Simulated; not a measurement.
# MoPt: the effect of functional

Crystal: MoPt.

```
CELL_PARAMETERS angstrom
2.80254 0.00000 0.00000
-1.40127 2.42707 0.00000
0.00000 0.00000 4.49670
ATOMIC_POSITIONS crystal
Pt 0.33333 0.66667 0.50000
Mo 0.66667 0.33333 0.00000
```

The cell comes from a database or a generator and needn't be the stable form of this composition.

The cell isn't the ideal one: volume scaled by 0.98.

Alike in all runs:

* Program: an electronic-structure code
* Task: single point
* Potentials or basis: all-electron LAPW, scalar-relativistic
* Cutoff: 264 eV (chosen from the basis error)
* Basis error allowed: 0.001 eV/atom
* k mesh: 11 × 11 × 6
* Occupations: fermi-dirac, width 0.05 eV
* Spin: no spin polarisation

```tsv
functional	pressure (GPa)
LDA	?
PBEsol	-5.7
r2SCAN	-1.1
```

Question: What does the run with functional LDA give?

Answer: Pressure -10.7 GPa.

Wall-clock times with 2 atoms in the input: LDA single point, 95 s; PBEsol single point, 96 s; r2SCAN single point, 1.8 min. They ran on one thread of Arm Neoverse N1. This isn't a like-for-like benchmark. The hosts were shared with other jobs. The program was a development build.
